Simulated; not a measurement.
## Calculated with an electronic-structure code: Rb$_{2}$PdCl$_{6}$, relaxation

Launch command:

```bash
dft run input.yaml --threads 2 --pin off --max-ram 2560MiB --backend cpu --events-out ev --progress --plain --runs-dir out
```

The input file (plane waves):

```yaml
crystal:
  lattice:
    - [0.0, 4.946282, 4.946282]
    - [4.946282, 0.0, 4.946282]
    - [4.946282, 4.946282, 0.0]
  atoms:
    - { symbol: Pd, position: [0.0, 0.0, 0.0] }
    - { symbol: Rb, position: [0.25, 0.25, 0.25] }
    - { symbol: Rb, position: [0.75, 0.75, 0.75] }
    - { symbol: Cl, position: [0.76, 0.24, 0.24] }
    - { symbol: Cl, position: [0.24, 0.76, 0.24] }
    - { symbol: Cl, position: [0.24, 0.76, 0.76] }
    - { symbol: Cl, position: [0.76, 0.24, 0.76] }
    - { symbol: Cl, position: [0.24, 0.24, 0.76] }
    - { symbol: Cl, position: [0.76, 0.76, 0.24] }
  symmetry: { tolerance: 0.0003 }
kpoints:
  mp_grid: { grid: [5, 5, 5], shift: [0, 0, 0] }
magnetization:
  spin_polarized: false
scf:
  occupations: { method: fermi_dirac }
  lower_state_search: "off"
hamiltonian:
  pseudopotentials: { kind: paw }
  xc: pbe
basis:
  ecutwfc: 420
  fft_grid_basis: typed
relax:
  max_steps: 60
  cell: { p_target: 0.0 }
  f_tol: 0.03
output:
  forces: true
  stress: true
  eigenvalues: true
  bader: true
  populations: true
  elf: true
  write_potential: true
  volumetric_format: npy
  dos:
    e_range: [-12, 8]
    de: 0.05
    projected: { site_lists: { Cl: [Cl], Pd: [Pd], Rb: [Rb] } }
checkpoint:
  read: saved_state
```

Origin of the cell: a database entry, scaled a little.

The smearing width isn't typed, so it takes its default of 0.1 eV.

The saved state is a converged single point of the same cell.

Steps («new basis» is an SCF on plane waves selected anew at the same cell):

```
step  ΔF (meV/atom)  max force component (eV/Å)  P (GPa)  volume (Å³)  SCF iterations   step was
   1            0.0                       0.374     0.31       242.03               6   accepted
   2          -12.6                       0.078     0.59       257.01               7   accepted
   3          -13.8                       0.010     0.13       262.99               6   accepted
   4          -13.9                       0.001     0.01       265.30               6   accepted
   5          -14.0                       0.001     0.01       265.30               7  new basis
```

Step 1, with forces in eV/Å:

```xyz
9
Lattice="0.000 4.946 4.946 4.946 0.000 4.946 4.946 4.946 0.000" Properties=species:S:1:pos:R:3:forces:R:3 pbc="T T T" step=1
Pd    0.000    0.000    0.000    0.000    0.000    0.000
Rb    2.473    2.473    2.473    0.000    0.000    0.000
Rb    7.419    7.419    7.419    0.000    0.000    0.000
Cl    2.374    4.946    4.946   -0.374    0.000    0.000
Cl    4.946    2.374    4.946    0.000   -0.374    0.000
Cl    7.518    4.946    4.946    0.374    0.000    0.000
Cl    4.946    7.518    4.946    0.000    0.374    0.000
Cl    4.946    4.946    2.374    0.000    0.000   -0.374
Cl    4.946    4.946    7.518    0.000    0.000    0.374
```

Step 2, with forces in eV/Å:

```xyz
9
Lattice="0.000 5.046 5.046 5.046 0.000 5.046 5.046 5.046 0.000" Properties=species:S:1:pos:R:3:forces:R:3 pbc="T T T" step=2
Pd    0.000    0.000    0.000    0.000    0.000    0.000
Rb    2.523    2.523    2.523    0.000    0.000    0.000
Rb    7.569    7.569    7.569    0.000    0.000    0.000
Cl    2.339    5.046    5.046    0.078    0.000    0.000
Cl    5.046    2.339    5.046    0.000    0.078    0.000
Cl    7.754    5.046    5.046   -0.078    0.000    0.000
Cl    5.046    7.754    5.046    0.000   -0.078    0.000
Cl    5.046    5.046    2.339    0.000    0.000    0.078
Cl    5.046    5.046    7.754    0.000    0.000   -0.078
```

Step 3, with forces in eV/Å:

```xyz
9
Lattice="0.000 5.085 5.085 5.085 0.000 5.085 5.085 5.085 0.000" Properties=species:S:1:pos:R:3:forces:R:3 pbc="T T T" step=3
Pd    0.000    0.000    0.000    0.000    0.000    0.000
Rb    2.543    2.543    2.543    0.000    0.000    0.000
Rb    7.628    7.628    7.628    0.000    0.000    0.000
Cl    2.346    5.085    5.085    0.010    0.000    0.000
Cl    5.085    2.346    5.085    0.000    0.010    0.000
Cl    7.824    5.085    5.085   -0.010    0.000    0.000
Cl    5.085    7.824    5.085    0.000   -0.010    0.000
Cl    5.085    5.085    2.346    0.000    0.000    0.010
Cl    5.085    5.085    7.824    0.000    0.000   -0.010
```

Step 5, with forces in eV/Å:

```xyz
9
Lattice="0.000 5.100 5.100 5.100 0.000 5.100 5.100 5.100 0.000" Properties=species:S:1:pos:R:3:forces:R:3 pbc="T T T" step=5
Pd    0.000    0.000    0.000    0.000    0.000    0.000
Rb    2.550    2.550    2.550    0.000    0.000    0.000
Rb    7.650    7.650    7.650    0.000    0.000    0.000
Cl    2.347    5.100    5.100    0.001    0.000    0.000
Cl    5.100    2.347    5.100    0.000    0.001    0.000
Cl    7.853    5.100    5.100   -0.001    0.000    0.000
Cl    5.100    7.853    5.100    0.000   -0.001    0.000
Cl    5.100    5.100    2.347    0.000    0.000    0.001
Cl    5.100    5.100    7.853    0.000    0.000   -0.001
```

| Property | Result |
| --- | --- |
| Free energy lowered by | 14.0 meV/atom |
| Volume change | 9.62 % |
| Final pressure | 0.01 GPa |
| Relaxation steps listed | 5 |
| Formation energy (elements under the same functional, gases as molecules, uncorrected) | -1.226 eV/atom |
| Gap on the mesh | 1.37 eV |

Caveats: the relaxation held the start's symmetry, so the end may be a saddle point.

Time: 76 s of wall time on 2 CPU thread(s) of a shared host, from a saved density.
